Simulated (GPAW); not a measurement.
The system is ZrSeS.

```
CELL_PARAMETERS angstrom
3.75002 0.00000 0.00000
-1.87501 3.24762 0.00000
0.00000 0.00000 6.23482
ATOMIC_POSITIONS crystal
Zr 0.00000 0.00000 0.01251
Se 0.66667 0.33333 0.75338
S 0.33333 0.66667 0.23411
```

The cell comes from a database or a generator and needn't be the stable form of this composition.

Base run:

```yaml
Program: GPAW 26.7.0
Functional: PBEsol
Potentials_or_basis: PAW data sets generated in the run's folder for this functional
Cutoff: 600 eV
Basis: pw
k_mesh: 7 × 7 × 4
Occupations: fermi-dirac, width 0.05 eV
Spin: no spin polarisation
Hubbard_terms: Zr d U = 3 eV
```

Its results: band gap on the k mesh 1.10 eV, indirect (least direct gap 1.82 eV); pressure -0.1 GPa; largest force 0.131 eV/Å.

Q: The run is repeated on the same cell with these changes: hubbard terms from Zr d U = 3 eV to Zr d U = 1 eV. What comes out?

A: Band gap on the k mesh 0.80 eV, indirect (least direct gap 1.40 eV); pressure -1.8 GPa; largest force 0.093 eV/Å.

Caveats: this functional lacks dispersion, which binds the layers, so the pressure and a relaxed spacing across them are unreliable.

A k mesh can miss the band edges.

Cost: of two timed runs behind this (PBEsol+U band structure; inputs of 3 atoms), the shorter took 2 min of wall time and the longer 2.1 min, on one thread of Arm Neoverse V1. The hosts were shared, so the times are rough.
